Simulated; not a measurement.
# SiO2: a test of stability by relaxation, part 2 of 4

The task, for SiO2: break the symmetry and see whether a relaxation comes back.

DFT PBE, scalar-relativistic, plane waves, PAW.

### 5 Relaxing from there

input.yaml

```yaml
crystal:
  lattice:
    - [5.0274456484, 0.1152509436, 0.0564879783]
    - [-2.4139125792, 3.8413786952, -0.3524010083]
    - [0.0955837975, -0.6333635222, 9.8618222836]
  atoms:
    - { symbol: Si, position: [0.6918132112, 0.3774343284, 0.9672672036] }
    - { symbol: Si, position: [0.6701457936, 0.3198105183, 0.5715172559] }
    - { symbol: Si, position: [0.2733830363, 0.6139511186, 0.058169018] }
    - { symbol: Si, position: [0.3805840929, 0.694570597, 0.3825435503] }
    - { symbol: O, position: [0.976661089, 0.4604869238, 0.0139217104] }
    - { symbol: O, position: [0.3751266431, 0.3538034412, 0.4948419237] }
    - { symbol: O, position: [0.6029237576, 0.0231151131, 0.50975122] }
    - { symbol: O, position: [0.5332640179, 0.5816743062, 0.0030317085] }
    - { symbol: O, position: [0.0243100532, 0.6081373598, 0.4881682499] }
    - { symbol: O, position: [0.6204798352, 0.2904599645, 0.725712231] }
    - { symbol: O, position: [0.4021495703, 0.6727478323, 0.2644118168] }
    - { symbol: O, position: [0.4491588997, 0.0038084968, 0.0206641119] }
basis:
  ecutwfc: 420
kpoints:
  mp_grid: { grid: [6, 6, 4] }
hamiltonian:
  xc: pbe
scf:
  occupations: { method: gaussian, width: 0.05 }
output:
  forces: true
  stress: true
  eigenvalues: true
relax:
  adjacent_minimum: "off"
  f_tol: 0.01
  max_steps: 80
  cell: { stress_tol: 0.1 }
```

The run is started by

```sh
$ dft run input.yaml --threads 2 --pin off --max-ram 5120MiB --backend cpu --events-out ev --progress --plain --runs-dir out
```

The log of the run:

```text
Warning: RAYON_NUM_THREADS=2 ignored (pool sized by the plan → 2); use --threads N
Engine: dft, aarch64-unknown-linux-gnu
Pseudopotentials: kind: paw
Pseudopotential: Si, paw, valence charge 4, recommended cutoff 420 eV (normal), Si.paw
Pseudopotential: O, paw, valence charge 6, recommended cutoff 420 eV (normal), O.paw
Functional definition: PBE
  parameter kappa = 0.804
  parameter beta = 0.06672455060314922
  exchange = pbe_x(kappa = kappa, mu = beta*pi^2/3)
  correlation = pbe_c(beta = beta)
Crystal: 12 atoms, lattice volume = 192.138 Å³
Basis set: ecut = 420 eV, 3761 PW (Γ), exchange–correlation on 72×64×144 points (8 copies of the dense FFT grid, shifted against one another)
Bands: 44, of which v1, the nominal top of the filled ones, is band 32 counted from 1 (31 counted from 0)
Symmetry: 1 space group operations
Space group: P1 (ITA 1), of the structure as read, at distance tolerance 5.8e-5 Å
k-points: 76 of 144 (time reversal used)
Non-local potential: Si, projectors of the file, l = 0: 2, l = 1: 2, l = 2: 2
Non-local potential: O, projectors of the file, l = 0: 2, l = 1: 2, l = 2: 1
PAW form: soft (Blöchl's): semilocal exchange-correlation on the pseudo side does not see the compensation charge
PAW one-centre angular grid: Si, 110 points (default); XC on 64 Gauss nodes
PAW one-centre angular grid: O, 110 points (default); XC on 64 Gauss nodes
Initial density: superposition of atomic densities (neutral atoms: chi_scale 0, normalization atom), corrected by the library's trained network
Initial wavefunctions: pseudopotential atomic-orbital guess
Functional: x = pbe(κ = 0.804, μ = 0.2195149727645171), c = pbe(β = 0.06672455060314922)
SCF iter   1: F=—  HF=-7067.326588 eV  |F-HF|=—  |Δ(HF+E_count)|=         —  Δρ=1.63e-2  dr2=1.49e0  ethr=1.77e-3  ⟨swp⟩=7.2  Hψ=18312  notcnv=0  defer=243
preconditioner: auto → LDOS  [insulator: Δε(μ)=0.056 eV  Ē_g=14.421 eV  σ=0.050 eV  W_gap=0.52  n_scr=36 (ndim 8)  ℏωp=21.1 eV  f_vac=0.257  D(μ)=0.44/eV (n_scr^D=2)  ε∞_Penn≈3.1  β→1.0]
SCF iter   2: F=—  HF=-7067.983824 eV  |F-HF|=—  |Δ(HF+E_count)|=   6.57e-1  Δρ=6.00e-2  dr2=2.18e1  ethr=1.77e-3  ⟨swp⟩=3.6  Hψ=5675  notcnv=0  defer=502  recentre
SCF iter   3: F=—  HF=-7067.249197 eV  |F-HF|=—  |Δ(HF+E_count)|=   7.35e-1  Δρ=1.32e-2  dr2=1.02e0  ethr=1.77e-3  ⟨swp⟩=2.9  Hψ=4503  notcnv=0  defer=404
SCF iter   4: F=—  HF=-7067.176095 eV  |F-HF|=—  |Δ(HF+E_count)|=   7.31e-2  Δρ=3.39e-3  dr2=1.91e-2  ethr=1.60e-3  ⟨swp⟩=2.0  Hψ=4226  notcnv=0  defer=464
SCF iter   5: F=—  HF=-7067.173772 eV  |F-HF|=—  |Δ(HF+E_count)|=   2.32e-3  Δρ=2.71e-3  dr2=1.62e-2  ethr=2.99e-5  ⟨swp⟩=2.1  Hψ=3638  notcnv=0  defer=477
SCF iter   6: F=—  HF=-7067.171925 eV  |F-HF|=—  |Δ(HF+E_count)|=   1.85e-3  Δρ=1.71e-3  dr2=3.73e-3  ethr=2.53e-5  ⟨swp⟩=2.0  Hψ=3111  notcnv=0  defer=477
SCF iter   7: F=—  HF=-7067.172189 eV  |F-HF|=—  |Δ(HF+E_count)|=   2.64e-4  Δρ=1.26e-3  dr2=3.50e-3  ethr=5.83e-6  ⟨swp⟩=2.4  Hψ=4817  notcnv=0  defer=477
SCF iter   8: F=—  HF=-7067.172204 eV  |F-HF|=—  |Δ(HF+E_count)|=   1.45e-5  Δρ=1.07e-3  dr2=2.73e-3  ethr=5.46e-6  ⟨swp⟩=1.0  Hψ=2867  notcnv=0  defer=477
SCF iter   9: F=—  HF=-7067.172170 eV  |F-HF|=—  |Δ(HF+E_count)|=   3.41e-5  Δρ=8.15e-4  dr2=2.03e-3  ethr=4.27e-6  ⟨swp⟩=1.0  Hψ=2867  notcnv=0  defer=477
SCF iter  10: F=—  HF=-7067.172030 eV  |F-HF|=—  |Δ(HF+E_count)|=   1.40e-4  Δρ=4.52e-4  dr2=6.70e-4  ethr=3.18e-6  ⟨swp⟩=1.9  Hψ=2997  notcnv=0  defer=477
SCF iter  11: F=—  HF=-7067.171991 eV  |F-HF|=—  |Δ(HF+E_count)|=   3.90e-5  Δρ=1.08e-4  dr2=2.84e-5  ethr=1.05e-6  ⟨swp⟩=1.1  Hψ=2905  notcnv=0  defer=477
SCF iter  12: F=—  HF=-7067.171956 eV  |F-HF|=—  |Δ(HF+E_count)|=   3.49e-5  Δρ=7.31e-5  dr2=1.09e-5  ethr=4.44e-8  ⟨swp⟩=2.0  Hψ=4223  notcnv=0  defer=477
SCF iter  13: F=—  HF=-7067.171956 eV  |F-HF|=—  |Δ(HF+E_count)|=   3.06e-7  Δρ=4.03e-5  dr2=3.14e-6  ethr=1.70e-8  ⟨swp⟩=2.6  Hψ=4606  notcnv=0  defer=477
SCF iter  14: F=—  HF=-7067.171956 eV  |F-HF|=—  |Δ(HF+E_count)|=   2.71e-7  Δρ=2.08e-5  dr2=8.62e-7  ethr=4.91e-9  ⟨swp⟩=2.2  Hψ=4369  notcnv=0  defer=477
SCF iter  15: F=—  HF=-7067.171956 eV  |F-HF|=—  |Δ(HF+E_count)|=   4.59e-8  Δρ=7.08e-6  dr2=1.04e-7  ethr=1.35e-9  ⟨swp⟩=2.0  Hψ=4542  notcnv=0  defer=477
SCF iter  16: F=-7067.171956 eV  HF=-7067.171956 eV  |F-HF|=1.02e-8  |Δ(HF+E_count)|=   5.85e-9  Δρ=2.54e-6  dr2=1.65e-8  ethr=1.56e-10  ⟨swp⟩=14.7  Hψ=17787  notcnv=0
SCF 1 converged in 16 iterations: F = -7067.171956 eV  dr2 = 1.65e-8
relax step   1: F+E_penalty+E_count = -7067.17195582 eV  Δ(F+E_penalty+E_count) = +0.000e0 eV  max|allowed force component| = 6.678e1 eV/Å  Δτ_max = 0.0000 Å  P = +44.411 GPa  Ω = 192.138 Å³  (16 SCF iters, dr2 threshold 1.00e-7 eV, accepted)
[... from here on, the SCF cycles and remarks between the steps are left out ...]
relax step   2: F+E_penalty+E_count = -7085.40625135 eV  Δ(F+E_penalty+E_count) = -1.823e1 eV  max|allowed force component| = 2.540e1 eV/Å  Δτ_max = 0.1946 Å  P = +11.294 GPa  Ω = 196.661 Å³  energy of the carried Pulay correction = -1.275e-2 eV  (9 SCF iters, dr2 threshold 1.20e-6 eV, accepted)
relax step   3: F+E_penalty+E_count = -7093.00084022 eV  Δ(F+E_penalty+E_count) = -7.595e0 eV  max|allowed force component| = 1.314e1 eV/Å  Δτ_max = 0.1723 Å  P = +2.728 GPa  Ω = 193.360 Å³  energy of the carried Pulay correction = -3.474e-3 eV  (9 SCF iters, dr2 threshold 1.20e-6 eV, accepted)
relax step   4: F+E_penalty+E_count = -7095.46851132 eV  Δ(F+E_penalty+E_count) = -2.468e0 eV  max|allowed force component| = 5.758e0 eV/Å  Δτ_max = 0.1454 Å  P = +0.999 GPa  Ω = 192.818 Å³  energy of the carried Pulay correction = -1.936e-3 eV  (8 SCF iters, dr2 threshold 1.20e-6 eV, accepted)
relax step   5: F+E_penalty+E_count = -7096.11260647 eV  Δ(F+E_penalty+E_count) = -6.441e-1 eV  max|allowed force component| = 9.185e-2 eV/Å  Δτ_max = 0.1613 Å  P = -1.041 GPa  Ω = 191.399 Å³  energy of the carried Pulay correction = +2.112e-3 eV  (7 SCF iters, dr2 threshold 1.20e-6 eV, accepted)
relax step   6: F+E_penalty+E_count = -7096.15811000 eV  Δ(F+E_penalty+E_count) = -4.550e-2 eV  max|allowed force component| = 3.724e-1 eV/Å  Δτ_max = 0.1453 Å  P = +1.077 GPa  Ω = 182.657 Å³  energy of the carried Pulay correction = +2.773e-2 eV  (7 SCF iters, dr2 threshold 1.20e-6 eV, accepted)
relax step   7: F+E_penalty+E_count = -7096.17599489 eV  Δ(F+E_penalty+E_count) = -1.788e-2 eV  max|allowed force component| = 1.073e-1 eV/Å  Δτ_max = 0.2000 Å  P = -0.092 GPa  Ω = 184.595 Å³  energy of the carried Pulay correction = +2.195e-2 eV  (7 SCF iters, dr2 threshold 1.20e-6 eV, accepted)
relax step   8: F+E_penalty+E_count = -7096.14412668 eV  Δ(F+E_penalty+E_count) = +3.187e-2 eV  max|allowed force component| = 3.975e-1 eV/Å  Δτ_max = 0.1952 Å  P = -2.766 GPa  Ω = 185.716 Å³  energy of the carried Pulay correction = +1.863e-2 eV  (7 SCF iters, dr2 threshold 7.20e-7 eV, rejected (line search))
relax step   9: F+E_penalty+E_count = -7096.18756657 eV  Δ(F+E_penalty+E_count) = -1.157e-2 eV  max|allowed force component| = 4.216e-2 eV/Å  Δτ_max = 0.0976 Å  P = -0.217 GPa  Ω = 184.765 Å³  energy of the carried Pulay correction = +2.144e-2 eV  (10 SCF iters, accepted)
relax step  10: F+E_penalty+E_count = -7096.19554140 eV  Δ(F+E_penalty+E_count) = -7.975e-3 eV  max|allowed force component| = 1.358e-1 eV/Å  Δτ_max = 0.0989 Å  P = -0.636 GPa  Ω = 184.409 Å³  energy of the carried Pulay correction = +2.250e-2 eV  (7 SCF iters, dr2 threshold 1.74e-7 eV, accepted)
relax step  11: F+E_penalty+E_count = -7096.21715139 eV  Δ(F+E_penalty+E_count) = -2.161e-2 eV  max|allowed force component| = 8.238e-2 eV/Å  Δτ_max = 0.1500 Å  P = +0.430 GPa  Ω = 182.268 Å³  energy of the carried Pulay correction = +2.890e-2 eV  (7 SCF iters, dr2 threshold 1.20e-6 eV, accepted)
relax step  12: F+E_penalty+E_count = -7096.20417554 eV  Δ(F+E_penalty+E_count) = +1.298e-2 eV  max|allowed force component| = 2.120e-1 eV/Å  Δτ_max = 0.1375 Å  P = -1.195 GPa  Ω = 181.054 Å³  energy of the carried Pulay correction = +3.256e-2 eV  (6 SCF iters, dr2 threshold 8.68e-7 eV, rejected (line search))
relax step  13: F+E_penalty+E_count = -7096.22228784 eV  Δ(F+E_penalty+E_count) = -5.136e-3 eV  max|allowed force component| = 2.507e-2 eV/Å  Δτ_max = 0.0687 Å  P = +0.135 GPa  Ω = 182.116 Å³  energy of the carried Pulay correction = +2.935e-2 eV  (10 SCF iters, accepted)
relax step  14: F+E_penalty+E_count = -7096.22428355 eV  Δ(F+E_penalty+E_count) = -1.996e-3 eV  max|allowed force component| = 4.215e-2 eV/Å  Δτ_max = 0.0957 Å  P = -0.177 GPa  Ω = 182.042 Å³  energy of the carried Pulay correction = +2.958e-2 eV  (7 SCF iters, dr2 threshold 8.51e-8 eV, accepted)
relax step  15: F+E_penalty+E_count = -7096.22520157 eV  Δ(F+E_penalty+E_count) = -9.180e-4 eV  max|allowed force component| = 6.958e-2 eV/Å  Δτ_max = 0.0266 Å  P = +0.178 GPa  Ω = 181.746 Å³  energy of the carried Pulay correction = +3.047e-2 eV  (6 SCF iters, dr2 threshold 2.13e-7 eV, accepted)
relax step  16: F+E_penalty+E_count = -7096.22495285 eV  Δ(F+E_penalty+E_count) = +2.487e-4 eV  max|allowed force component| = 2.009e-3 eV/Å  Δτ_max = 0.0076 Å  P = -0.003 GPa  Ω = 182.028 Å³  energy of the carried Pulay correction = +2.962e-2 eV  (5 SCF iters, dr2 threshold 3.03e-7 eV, accepted)
relax step  17: F+E_penalty+E_count = -7096.34469383 eV  Δ(F+E_penalty+E_count) = -1.197e-1 eV  max|allowed force component| = 7.600e-3 eV/Å  Δτ_max = 0.0000 Å  P = +0.791 GPa  Ω = 182.028 Å³  stress off target by 2.28e0 GPa  SCF on the basis re-selected at this cell (its energy is not comparable with the rows above)  (8 SCF iters)
relax step  18: F+E_penalty+E_count = -7096.37149789 eV  Δ(F+E_penalty+E_count) = -2.680e-2 eV  max|allowed force component| = 2.677e-2 eV/Å  Δτ_max = 0.0840 Å  P = +0.230 GPa  Ω = 185.635 Å³  energy of the carried Pulay correction = -1.144e-2 eV  (7 SCF iters, dr2 threshold 1.20e-6 eV, accepted)
relax step  19: F+E_penalty+E_count = -7096.36968414 eV  Δ(F+E_penalty+E_count) = +1.814e-3 eV  max|allowed force component| = 6.344e-3 eV/Å  Δτ_max = 0.0408 Å  P = -0.007 GPa  Ω = 186.997 Å³  energy of the carried Pulay correction = -1.569e-2 eV  (7 SCF iters, dr2 threshold 3.07e-7 eV, accepted)
relax step  20: F+E_penalty+E_count = -7096.36904756 eV  Δ(F+E_penalty+E_count) = +6.366e-4 eV  max|allowed force component| = 9.440e-3 eV/Å  Δτ_max = 0.0143 Å  P = +0.011 GPa  Ω = 187.241 Å³  energy of the carried Pulay correction = -1.645e-2 eV  (8 SCF iters, accepted)
relax step  21: F+E_penalty+E_count = -7096.39212098 eV  Δ(F+E_penalty+E_count) = -2.307e-2 eV  max|allowed force component| = 9.333e-3 eV/Å  Δτ_max = 0.0000 Å  P = +0.223 GPa  Ω = 187.241 Å³  stress off target by 4.10e-1 GPa  SCF on the basis re-selected at this cell (its energy is not comparable with the rows above)  (6 SCF iters)
relax step  22: F+E_penalty+E_count = -7096.39031768 eV  Δ(F+E_penalty+E_count) = +1.803e-3 eV  max|allowed force component| = 2.516e-3 eV/Å  Δτ_max = 0.0273 Å  P = +0.038 GPa  Ω = 188.302 Å³  energy of the carried Pulay correction = -3.342e-3 eV  (6 SCF iters, dr2 threshold 4.21e-7 eV, accepted)
relax step  23: F+E_penalty+E_count = -7096.38902239 eV  Δ(F+E_penalty+E_count) = +1.295e-3 eV  max|allowed force component| = 6.107e-3 eV/Å  Δτ_max = 0.0178 Å  P = -0.028 GPa  Ω = 188.755 Å³  energy of the carried Pulay correction = -4.807e-3 eV  (8 SCF iters, accepted)
relax step  24: F+E_penalty+E_count = -7096.39413934 eV  Δ(F+E_penalty+E_count) = -5.117e-3 eV  max|allowed force component| = 6.073e-3 eV/Å  Δτ_max = 0.0000 Å  P = -0.009 GPa  Ω = 188.755 Å³  stress off target by 3.69e-2 GPa  SCF on the basis re-selected at this cell (its energy is not comparable with the rows above)  (5 SCF iters)
basis re-selected at this cell: Δ(F+E_penalty+E_count) = -5.117e-3 eV, ΔP = +0.019 GPa vs the last step (what re-selecting the basis moved, of the pressure what is left beyond the Pulay correction that the steps carried, after the strain that the cell walked since its last selection, with what the two solves' SCF thresholds leave and, on support functions, any second-order correction that the steps lacked; it is no measure of the basis error at this ecutwfc). This SCF's stress stands 3.69e-2 GPa from its target on what of the cell is left free (relax.cell.stress_tol is 1.00e-1 GPa) and its largest allowed force component is 6.07e-3 eV/Å (relax.f_tol is 1.00e-2 eV/Å): within both
SCF converged after 5 iterations
Free energy (F): -7096.394139 eV
Harris-Foulkes:  -7096.394139 eV  (|F-HF|=7.91e-10)
Internal energy: -7096.394139 eV  (E = F + TS)
E sigma→0 (E₀):  -7096.394139 eV
Fermi energy:    3.365296 eV
--- Per-component energies (eV) ---
  E_band       = -398.246030
  E_kinetic    = 1605.492605
  E_local      = -4839.013442  (includes V_loc(G=0)·N_el)
  E_nonlocal   = 479.318661
  E_hartree    = 1804.022421
  E_xc         = -815.370532
  E_vxc        = -946.158528  (∫ρ·V_xc dr)
  E_paw        = -3324.580596  (= ΣΔE_a)
  E_vpaw       = -305.950858  (= ΣTr[D̂ρ^β])
  E_aug_tail   = 0.020780  (compensation charges beyond the density's cutoff)
  E_ewald      = -2006.284035
  E_smearing   = -0.000000  (= −TS)
  E_closure    = -0.000000  (closes the sum)
  Σ components = -7096.394139   (vs F -7096.394139, Δ=0.00e0)
--- Forces (eV/Å), atoms counted from 1 ---
  atom   1  Si    -0.00372639     0.00012532     0.00173364
  atom   2  Si    -0.00108301     0.00023776    -0.00094441
  atom   3  Si     0.00484785     0.00079602     0.00165014
  atom   4  Si    -0.00128836    -0.00195224     0.00060892
  atom   5  O      0.00220729    -0.00013947     0.00413068
  atom   6  O      0.00064192     0.00358716    -0.00075523
  atom   7  O      0.00091699    -0.00159480    -0.00280460
  atom   8  O     -0.00016841    -0.00057693     0.00054112
  atom   9  O     -0.00006113    -0.00187401     0.00174998
  atom  10  O     -0.00035267     0.00010839     0.00223478
  atom  11  O     -0.00048035     0.00034717    -0.00207243
  atom  12  O     -0.00145421     0.00093513    -0.00607263
  max |Σ_I F_I| component: 5.02e-7 eV/Å
--- Stress (GPa, compression-positive) ---
       -0.003220      -0.003639      -0.010449
       -0.003637       0.008403       0.012063
       -0.010449       0.012064      -0.030982
  P = ⅓ Tr σ = -0.0086 GPa (-0.086 kbar)
--- Band table (eV; the first three rows and the last of 76) ---
  k-point 0: bands = ["-18.6371", "-18.2219", "-17.2668", "-16.6544", "-16.6456", "-16.6397", "-16.6023", "-16.5849", "-8.8399", "-7.7619", "-5.6555", "-5.0575", "-5.0193", "-4.9039", "-4.6911", "-4.6795", "-2.3271", "-2.0220", "-1.8845", "-1.5094", "-1.4663", "-1.1681", "-1.1597", "-1.1457", "-1.1452", "-1.0924", "-0.2623", "-0.2181", "-0.0474", "0.2094", "0.4498", "0.5520", "6.1568", "8.3390", "9.1052", "9.3606", "9.9890", "10.2206", "10.4951", "10.6512", "10.7405", "11.1374", "12.0325", "12.0705"]
[... 3 lines left out ...]
--- Relaxed structure (21 steps of the walk, 19 accepted, 3 SCFs on fresh bases) ---
  F+E_penalty+E_count = -7096.39413934 eV   max|allowed force component| = 6.073e-3 eV/Å   (the final SCF, on the basis selected at the relaxed cell)
  cell:  # Å, volume = 188.7554 Å³
    - [5.080046239969488, -0.03376051922637873, 0.035208086568969676]
    - [-2.5684846334021065, 4.438405769202825, -0.06187840294768318]
    - [0.07852914513267983, -0.13409642618525464, 8.405725078508574]
  atoms:
    - { symbol: Si, position: [0.6681054392305328, 0.35660160933380586, 0.9376233096287914] }
    - { symbol: Si, position: [0.6632808944173197, 0.30912999304365074, 0.5626131132744826] }
    - { symbol: Si, position: [0.33665582457149473, 0.6924847765538912, 0.0627254141630211] }
    - { symbol: Si, position: [0.33207175483776047, 0.6418323736690557, 0.43702542637235997] }
    - { symbol: O, position: [1.0310489796833349, 0.4822541271218161, -0.04245775746820596] }
    - { symbol: O, position: [0.4554503214993337, 0.41106147973194074, 0.46770481452727575] }
    - { symbol: O, position: [0.5945123012345278, -0.01795920523575819, 0.4913527345158056] }
    - { symbol: O, position: [0.5980688096361556, 0.6149777437800157, 0.006983525305471853] }
    - { symbol: O, position: [0.024793881841228323, 0.5507810228369702, 0.5399033968614797] }
    - { symbol: O, position: [0.5782721067342734, 0.28602883143493707, 0.7505618361275358] }
    - { symbol: O, position: [0.25245371818447737, 0.6231674286216634, 0.24944373627346883] }
    - { symbol: O, position: [0.4652859681295616, 0.04963981910801141, 0.036520450418512214] }
```

Wall time 12 min (2 threads of Arm Neoverse V2, shared host); peak memory 0.95 GiB.

Step by step:

| step | E - E(step 1) (eV/cell) | largest force component (eV/Å) | pressure (GPa) | volume (Å³) |
| --- | --- | --- | --- | --- |
| 1 | 0.0000 | 66.7841 | 44.41 | 192.14 |
| 2 | -18.2343 | 25.3987 | 11.29 | 196.66 |
| 3 | -25.8289 | 13.1410 | 2.73 | 193.36 |
| 4 | -28.2966 | 5.7576 | 1.00 | 192.82 |
| 5 | -28.9406 | 0.0919 | -1.04 | 191.40 |
| 6 | -28.9862 | 0.3724 | 1.08 | 182.66 |
| 7 | -29.0040 | 0.1073 | -0.09 | 184.59 |
| 8 | -28.9722 | 0.3975 | -2.77 | 185.72 |
| 9 | -29.0156 | 0.0422 | -0.22 | 184.76 |
| 10 | -29.0236 | 0.1358 | -0.64 | 184.41 |
| 11 | -29.0452 | 0.0824 | 0.43 | 182.27 |
| 12 | -29.0322 | 0.2120 | -1.20 | 181.05 |
| 13 | -29.0503 | 0.0251 | 0.14 | 182.12 |
| 14 | -29.0523 | 0.0421 | -0.18 | 182.04 |
| 15 | -29.0532 | 0.0696 | 0.18 | 181.75 |
| 16 | -29.0530 | 0.0020 | 0.00 | 182.03 |
| 17 | -29.1727 | 0.0076 | 0.79 | 182.03 |
| 18 | -29.1995 | 0.0268 | 0.23 | 185.64 |
| 19 | -29.1977 | 0.0063 | -0.01 | 187.00 |
| 20 | -29.1971 | 0.0094 | 0.01 | 187.24 |
| 21 | -29.2202 | 0.0093 | 0.22 | 187.24 |
| 22 | -29.2184 | 0.0025 | 0.04 | 188.30 |
| 23 | -29.2171 | 0.0061 | -0.03 | 188.76 |
| 24 | -29.2222 | 0.0061 | -0.01 | 188.76 |

Step 1 is the start. Steps 17, 21, 24 each repeat the geometry before them on a plane-wave basis chosen anew, so the energy can jump there without any move. Steps 8, 12 were tried and not accepted.

|  | before | after | change |
| --- | --- | --- | --- |
| a (Å) | 5.029 | 5.080 | +1.0 % |
| b (Å) | 4.551 | 5.128 | +12.7 % |
| c (Å) | 9.883 | 8.407 | -14.9 % |
| α (°) | 97.85 | 91.75 | -6.2 % |
| β (°) | 88.89 | 89.06 | +0.2 % |
| γ (°) | 120.79 | 120.44 | -0.3 % |
| volume (Å³/atom) | 16.01 | 15.73 | -1.8 % |
| shortest distance (Å) | 1.166 | 1.622 | +39.2 % |
| space group (0.01 Å) | P1 | P1 | same |

### 6 Breaking the symmetry

All atoms moved at random, sigma 0.02 Å a component. Displacements in the unstrained cell, with the mean shift removed:

```csv
atom,ux (Å),uy (Å),uz (Å)
Si1,0.023,-0.028,-0.016
Si2,-0.003,-0.024,0.006
Si3,0.006,0.027,-0.030
Si4,0.003,0.006,-0.031
O5,-0.013,0.012,0.034
O6,-0.014,0.000,-0.019
O7,-0.004,-0.010,0.011
O8,-0.007,-0.004,0.011
O9,0.035,0.010,0.005
O10,-0.002,0.032,-0.026
O11,-0.027,-0.010,0.033
O12,0.004,-0.010,0.023
```

### 7 Single point of the disturbed structure

input.yaml

```yaml
crystal:
  lattice:
    - [5.0993027217, 0.0, 0.0]
    - [-2.5496513608, 4.4161256986, 0.0]
    - [0.0, 0.0, 8.6285743078]
  atoms:
    - { symbol: Si, position: [0.6679458299, 0.326983661, 0.9353225245] }
    - { symbol: Si, position: [0.6632623481, 0.3278261284, 0.5634739597] }
    - { symbol: Si, position: [0.3376305956, 0.6728585467, 0.0593595123] }
    - { symbol: Si, position: [0.3344986234, 0.6679342461, 0.433616831] }
    - { symbol: O, position: [0.9988307478, 0.4200444741, 0.0039109734] }
    - { symbol: O, position: [0.4146366976, 0.4173985962, 0.4978351737] }
    - { symbol: O, position: [0.5807319771, -0.0022217255, 0.5012312719] }
    - { symbol: O, position: [0.5807335922, 0.581726647, 0.0012166059] }
    - { symbol: O, position: [0.0078755286, 0.5848267495, 0.5006315209] }
    - { symbol: O, position: [0.6699294968, 0.3404914284, 0.7470053857] }
    - { symbol: O, position: [0.3268595685, 0.6644122559, 0.2537680044] }
    - { symbol: O, position: [0.4170649946, -0.0022810078, 0.0026282366] }
basis:
  ecutwfc: 420
kpoints:
  mp_grid: { grid: [6, 6, 4] }
hamiltonian:
  xc: pbe
scf:
  occupations: { method: gaussian, width: 0.05 }
output:
  forces: true
  stress: true
  eigenvalues: true
```

The run is started by

```sh
$ dft run input.yaml --threads 2 --pin off --max-ram 5120MiB --backend cpu --events-out ev --progress --plain --runs-dir out
```

The log of the run, shortened:

```text
Warning: RAYON_NUM_THREADS=2 ignored (pool sized by the plan → 2); use --threads N
[...]
Pseudopotentials: kind: paw
Pseudopotential: Si, paw, valence charge 4, recommended cutoff 420 eV (normal), Si.paw
Pseudopotential: O, paw, valence charge 6, recommended cutoff 420 eV (normal), O.paw
Functional definition: PBE
[...]
Crystal: 12 atoms, lattice volume = 194.308 Å³
[...]
  atom   5  O     -0.04986736    -0.16108062    -0.32957382
  atom   6  O      1.06924409    -0.40707971     0.40507427
  atom   7  O      0.21321169     0.13298040     0.03128885
  atom   8  O      0.90123706    -0.70562242    -0.57273836
[...]
--- Stress (GPa, compression-positive) ---
       -0.686208      -0.567767       0.231728
       -0.567765       1.263993      -0.223118
        0.231727      -0.223115       1.717165
  P = ⅓ Tr σ = 0.7650 GPa (7.650 kbar)
--- Band table (eV; the first three rows and the last of 76) ---
[...]
```

Wall time 26 s (2 threads of Arm Neoverse V2, shared host); peak memory 0.69 GiB.

[end of part 2 of 4]
